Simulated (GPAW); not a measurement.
# MgAl2Ge2 (P-3m1) in GPAW: equation of state with LDA

Aim: the equation of state of MgAl2Ge2 with LDA.

All numbers are computed with GPAW 26.7.0; they aren't measurements. Logs are shortened: lines on timing, memory, paths and dates and some standing lists are left out, and cuts for length are marked. The log counts tension as positive stress, the text compression.

## (1) The crystal as given

The structure is trigonal, space group P-3m1 (No. 164). The conventional cell has a = 4.094 Å, b = 4.094 Å, c = 6.754 Å, α = 90.00°, β = 90.00°, γ = 120.00°. Ge (site symmetry 3m) is surrounded by 4 Al at 2.51 to 2.63 Å and 3 Mg at 2.88 Å. Al (site symmetry 3m) is surrounded by 4 Ge at 2.51 to 2.63 Å. Mg (site symmetry -3m) is surrounded by 6 Ge at 2.88 Å.

The cell comes from a database or a generator and needn't be the stable form of this composition.

## (2) Equation of state, LDA

run.py reads:

```python
from ase import Atoms
from ase.eos import EquationOfState
from ase.io import Trajectory
from ase.units import GPa
from gpaw import GPAW, PW

atoms = Atoms(['Ge', 'Ge', 'Al', 'Al', 'Mg'],
              cell=[[4.0935563023, 0.0, 0.0],
                    [-2.0467781512, 3.5451237496, 0.0],
                    [0.0, 0.0, 6.7541186]],
              scaled_positions=[[0.3333333333, 0.6666666667, 0.24304922],
                                [0.6666666667, 0.3333333333, 0.75695078],
                                [0.3333333333, 0.6666666667, 0.63241224],
                                [0.6666666667, 0.3333333333, 0.36758776],
                                [0.0, 0.0, 0.0]],
              pbc=True)

traj = Trajectory('eos.traj', 'w')
volumes, energies = [], []
for x in [0.94, 0.96, 0.98, 1.0, 1.02, 1.04, 1.06]:
    a = atoms.copy()
    a.set_cell(atoms.cell * x**(1 / 3), scale_atoms=True)
    calc = GPAW(mode=PW(800),
                xc='LDA',
                kpts={'size': (6, 6, 3), 'gamma': True},
                occupations={'name': 'fermi-dirac', 'width': 0.05},
                nbands=24,
                convergence={'density': 1e-05, 'energy': 1e-05},
                maxiter=150,
                txt=f'eos-{x:.2f}.txt')
    a.calc = calc
    energies.append(a.get_potential_energy(force_consistent=True))
    volumes.append(a.get_volume())
    p = -a.get_stress()[:3].mean() / GPa
    calc.write(f'eos-{x:.2f}.gpw')
    traj.write(a)
    print(f'{x:.2f} {volumes[-1]:10.4f} A^3 {energies[-1]:14.6f} eV {p:9.3f} GPa', flush=True)

v0, e0, B = EquationOfState(volumes, energies, eos='birchmurnaghan').fit()
print(f'V0 = {v0:.4f} A^3, E0 = {e0:.6f} eV, B0 = {B / GPa:.2f} GPa')
```

Potentials or basis: the program's PAW data sets (release 1.2.1) made for this functional, pw.

Command:

```
> OMP_NUM_THREADS=1 python run.py
```

What it wrote:

```text
__  _  _
 | _ |_)|_||  |
 |__||  | ||/\| - 26.7.0

Input parameters:
  mode=PW(ecut=800.0),
  convergence={'density': 1e-05, 'energy': 1e-05},
  kpts=MonkhorstPack(size=(6, 6, 3), gamma=True),
  maxiter=150,
  nbands=24,
  occupations=Occupations(name='fermi-dirac', width=0.05),
  xc=XC(name='LDA')

Diagonalizing LCAO Hamiltonian
Converting LCAO to pw mode

             Ge
         Al

         Ge  Al

       Mg

Atoms  # Å, Bohr magnetons
|   | symbol |         x |        y |        z |    initial magnetic moments |
|---|--------|-----------|----------|----------|-----------------------------|
| 0 |     Ge | -0.000000 | 2.315169 | 1.608072 | ( 0.0000,  0.0000,  0.0000) |
| 1 |     Ge |  2.004995 | 1.157585 | 5.008169 | ( 0.0000,  0.0000,  0.0000) |
| 2 |     Al | -0.000000 | 2.315169 | 4.184192 | ( 0.0000,  0.0000,  0.0000) |
| 3 |     Al |  2.004995 | 1.157585 | 2.432049 | ( 0.0000,  0.0000,  0.0000) |
| 4 |     Mg |  0.000000 | 0.000000 | 0.000000 | ( 0.0000,  0.0000,  0.0000) |

Unit cell  # Å
| periodic |         x |        y |        z |  lengths |     angles |
|----------|-----------|----------|----------|----------|------------|
|      yes |  4.009991 | 0.000000 | 0.000000 | 4.009991 |  90.000000 |
|      yes | -2.004995 | 3.472754 | 0.000000 | 4.009991 |  90.000000 |
|      yes |  0.000000 | 0.000000 | 6.616241 | 6.616241 | 120.000000 |

Number of symmetries: 12
Symmetry operations  # r_c * U_cc + t_c -> r_c
|    | kind |            matrix            |
|----|------|------------------------------|
|  0 |  σ   |  1, 1, 0,  0,-1, 0,  0, 0, 1 |
|  1 |  S6  |  1, 1, 0, -1, 0, 0,  0, 0,-1 |
|  2 |  E   |  1, 0, 0,  0, 1, 0,  0, 0, 1 |
|  3 |  C2  |  1, 0, 0, -1,-1, 0,  0, 0,-1 |
|  4 |  C2  |  0, 1, 0,  1, 0, 0,  0, 0,-1 |
|  5 |  C3  |  0, 1, 0, -1,-1, 0,  0, 0, 1 |
|  6 |  S6  |  0,-1, 0,  1, 1, 0,  0, 0,-1 |
|  7 |  σ   |  0,-1, 0, -1, 0, 0,  0, 0, 1 |
|  8 |  σ   | -1, 0, 0,  1, 1, 0,  0, 0, 1 |
|  9 |  i   | -1, 0, 0,  0,-1, 0,  0, 0,-1 |
| 10 |  C3  | -1,-1, 0,  1, 0, 0,  0, 0, 1 |
| 11 |  C2  | -1,-1, 0,  0, 1, 0,  0, 0,-1 |

BZ-sampling:
  Number of BZ points: 108
  Number of IBZ points: 17

  Monkhorst-Pack size: [6, 6, 3]
  Monkhorst-Pack shift: [0.08333333333333333, 0.08333333333333333, 0.0]

K-points  # in reciprocal-cell coordinates
|     |                                coordinates |     weight |
|-----|--------------------------------------------|------------|
|   0 | (  0.00000000,   0.00000000,   0.00000000) | 0.00925926 |
|   1 | (  0.00000000,   0.00000000,   0.33333333) | 0.01851852 |
|   2 | (  0.16666667,   0.00000000,  -0.33333333) | 0.05555556 |
|   3 | (  0.16666667,   0.00000000,   0.00000000) | 0.05555556 |
|   4 | (  0.16666667,   0.00000000,   0.33333333) | 0.05555556 |
|   5 | (  0.33333333,  -0.16666667,   0.00000000) | 0.05555556 |
|   6 | (  0.33333333,  -0.16666667,   0.33333333) | 0.11111111 |
|   7 | (  0.33333333,   0.00000000,  -0.33333333) | 0.05555556 |
|   8 | (  0.33333333,   0.00000000,   0.00000000) | 0.05555556 |
|   9 | (  0.33333333,   0.00000000,   0.33333333) | 0.05555556 |
| ... |                                            |            |
|  16 | (  0.50000000,   0.50000000,   0.33333333) | 0.05555556 |

Plane wave coefficients: 4752
Cutoff: 800.0 eV

Spin-components: 1 (collinear spins)
Bands:           24
Projectors:      25
Spin-degeneracy: 2
Datatype:        complex128

Parallelization:
  kpt:    1
  domain: 1
  band:   1

Density:
  Valence electrons: 24.0
  Components: 1
  Grid points: [27 27 45]
  Charge: 0.0  # |e|

Potential:
  Grid points: [27 27 45]

species:
  Ge:
    name:    Germanium
    Z:       32.0
    valence: 4
    core:    28
    charge:  0.0  # [|e|]
    compensation charges:
      type: gauss
      rc: 0.32  # [Å]
      lmax: 2
    cutoffs:
      filter: 1.77  # [Å]
      core: 3.42  # [Å]
    projectors
    | kind |    occ | energy [eV] | rcut [Å] |
    |------|--------|-------------|----------|
    |   4s |  2.000 |     -11.940 |    1.005 |
    |   4p |  2.000 |      -4.047 |    1.005 |
    |    s |        |      15.272 |    1.005 |
    |    p |        |      23.164 |    1.005 |
    |    d |        |       0.000 |    1.005 |

    Using partial waves for Ge as LCAO basis

  Al:
    name:    Aluminium
    Z:       13.0
    valence: 3
    core:    10
    charge:  0.0  # [|e|]
    compensation charges:
      type: gauss
      rc: 0.34  # [Å]
      lmax: 2
    cutoffs:
      filter: 1.91  # [Å]
      core: 2.36  # [Å]
    projectors
    | kind |    occ | energy [eV] | rcut [Å] |
    |------|--------|-------------|----------|
    |   3s |  2.000 |      -7.830 |    1.085 |
    |   3p |  1.000 |      -2.783 |    1.085 |
    |    s |        |      19.382 |    1.085 |
    |    p |        |      24.428 |    1.085 |
    |    d |        |       0.000 |    1.085 |

    Using partial waves for Al as LCAO basis

  Mg:
    name:    Magnesium
    Z:       12.0
    valence: 10
    core:    2
    charge:  0.0  # [|e|]
    compensation charges:
      type: gauss
      rc: 0.33  # [Å]
      lmax: 2
    cutoffs:
      filter: 1.86  # [Å]
      core: 0.54  # [Å]
    projectors
    | kind |    occ | energy [eV] | rcut [Å] |
    |------|--------|-------------|----------|
    |   2s |  2.000 |     -79.291 |    1.090 |
    |   3s |  2.000 |      -4.782 |    1.090 |
    |   2p |  6.000 |     -46.725 |    1.085 |
    |   3p |  0.000 |      -1.374 |    1.085 |
    |    d |        |       0.000 |    1.037 |

    Using partial waves for Mg as LCAO basis

Reference energy: -132619.708060  # eV

eigensolver:
  PPCG
  Converge bands: occupied
  niter=2

density mixing:
  MSR1-Mixer
  Pratt-step length: 0.05
  Maximum mixing coefficient: 0.75
  Old densities: 10
  SVD Regularization: 0.005
  Good broyden scale: 1.0
  Trust region scale: 1.0
  Backstep threshold: 4.0
  History deletion threshold: 6.0
  Fourier metric: weight=20.0, sigma=0.015

occupation numbers:
  Fermi-Dirac:
    width: 0.0500  # eV

poisson solver:
  ecut: 6400.0  # eV

xc functional:
  name: None

convergence criteria:
- Maximum integral of absolute [dens]ity change: 1e-05 electrons / valence electron
- Maximum [total energy] change in last 3 cyles: 1e-05 eV / valence electron
- Maximum integral of absolute [eigenst]ate change: 4e-08 eV^2 / valence electron
maximum number of iterations: 150

SCF iterations
|iter     | |      energy | eigst |  dens |
|---------|-|-------------|-------|-------|
|iter:   1| |  -21.651749 | +0.03 |       |
|iter:   2| |  -21.545788 | -2.47 | -0.96 |
|iter:   3| |  -21.142391 | -1.95 | -1.00 |
|iter:   4| |  -21.136967 | -2.44 | -1.59 |
|iter:   5| |  -21.099852 | -3.41 | -1.77 |
|iter:   6| |  -21.099494 | -4.96 | -2.27 |
|iter:   7| |  -21.099504 | -6.32 | -3.31 |
|iter:   8| |  -21.099505c| -7.98c| -3.82 |
|iter:   9| |  -21.099505c| -8.09c| -4.42 |
|iter:  10| |  -21.099505c| -8.77c| -5.40c|

Converged in 10 steps
Energy contributions relative to reference atoms: (reference = -132619.708060)

Energy contributions:
  Kinetic:          53.324431
  Coulomb:         -41.861402
  Zero:             -0.091032
  External:          0.000000
  Xc:              -32.464541
  Entropy:          -0.013921
  Spinorbit:         0.000000
  ----------------------------
  Free energy:     -21.106465
  Extrapolated:    -21.099505

dipole moment: (-2.904403, -5.030573, -9.584175)  # |e|*Ang

Fermi level: 6.501
Eigenvalues  # (at kpt = [0.000, 0.000, 0.000])
| band index |      eig [eV] | occ [0-2] |
|------------|---------------|-----------|
|          0 |       -69.593 |     2.000 |
|          1 |       -37.047 |     2.000 |
|          2 |       -37.039 |     2.000 |
|          3 |       -37.039 |     2.000 |
|          4 |        -5.507 |     2.000 |
|          5 |        -3.334 |     2.000 |
[... 9 lines left out ...]
|         15 |         9.120 |     0.000 |
|         16 |         9.678 |     0.000 |
|        ... |               |           |
|         23 |        12.911 |     0.000 |

No gap
No difference between direct/indirect transitions

Stress tensor  # eV/Ang^3
|         x |         y |         z |
|-----------|-----------|-----------|
| -0.023980 | -0.000000 |  0.000000 |
| -0.000000 | -0.023980 |  0.000000 |
|  0.000000 |  0.000000 | -0.016459 |

# Writing to eos-0.94.gpw (mode='')
```

It took 3.6 min on 1 thread of Intel Xeon Platinum 8488C (Sapphire Rapids), shared host; peak memory 0.46 GiB.

Results:

```yaml
Equilibrium_volume: 19.28 Å³/atom
Bulk_modulus_at_fixed_shape_and_positions: 69 GPa
Pressure_derivative_of_the_bulk_modulus: 4.0
```

Energy against volume, from the lowest point:
```csv
volume (Å³/atom),energy (meV/atom)
18.427,8.81
18.819,2.46
19.211,0.00
19.603,1.04
19.995,5.26
20.388,12.36
20.780,22.03
```

Caveat: the cell was scaled at fixed shape and fractional positions, which overstates the stiffness of a crystal with free parameters, most of all of layers and chains.
